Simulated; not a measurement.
A run of the program is set up as follows.

input.yaml

```yaml
crystal:
  lattice:
    - [1.4284568561, 0.8247199504, 5.3295469576]
    - [-1.4284568561, 0.8247199504, 5.3295469576]
    - [0.0, -1.6494399008, 5.3295469576]
  atoms:
    - { symbol: W, position: [0.001612, 0.001612, 0.001612] }
    - { symbol: Cr, position: [0.167906, 0.167906, 0.167906], spin: 3.0, spin_axis: [3.0, 0.0, 0.0] }
    - { symbol: "N", position: [0.752632, 0.752632, 0.752632] }
    - { symbol: "N", position: [0.583049, 0.583049, 0.583049] }
hamiltonian:
  xc: pbesol
  pseudopotentials: { kind: paw_fr }
magnetization:
  noncollinear: true
  spin_orbit: true
kpoints:
  mp_grid: { grid: [11, 11, 11] }
  band_path:
    path:
      - [[0.0, 0.0, 0.0], [0.5, 0.0, 0.0], [0.5, 0.182630646, -0.182630646]]
      - [[0.817369354, 0.5, 0.182630646], [0.5, 0.5, 0.5], [0.0, 0.0, 0.0], [0.341315323, 0.0, -0.341315323]]
      - [[0.658684677, 0.341315323, 0.0], [0.5, 0.5, 0.0], [0.658684677, 0.658684677, 0.182630646], [0.5, 0.5, 0.5]]
      - [[0.5, 0.0, 0.0], [0.817369354, 0.341315323, 0.341315323]]
    npoints: 14
scf:
  occupations: { method: fermi_dirac, width: 0.05 }
  n_extra_bands: 10
output:
  forces: true
  stress: true
  eigenvalues: true
  fatbands: false
  write_density: true
  write_potential: true
  elf: true
  volumetric_format: npy
```

Potentials or basis: built-in PAW.

Run with:

```bash
$ dft run input.yaml --threads 2 --pin off --max-ram 5632MiB --backend cpu --events-out ev --progress --plain --runs-dir out
```

What does it give for the net moment?

1.54 μB per cell.

What does it give for the band gap on the k mesh?

None (metal or under the smearing width).

Forces in eV/Å, atoms in the order of the input:
```
W    0.000  0.000 -0.183
Cr   0.000 -0.001 -0.241
N    0.000  0.001  0.139
N    0.000  0.000  0.285
```

Caveat: a cell with one magnetic atom can't hold antiferromagnetic order, which such compounds often take; the PAW data sets come from PBE, with cores solved anew for the run's functional, which leaves a small shift of forces and pressure. With open d or f shells a metallic result of PBEsol can be an artefact of self-interaction; +U or a hybrid may open a gap.

Run time: a run of the PBEsol band structure with spin-orbit coupling behind this (4 atoms in its input) took 9.3 min on 2 threads of AMD EPYC 7R43 (Zen 3), with a peak memory of 2.2 GiB. The host was shared with other jobs. The program was a development build.
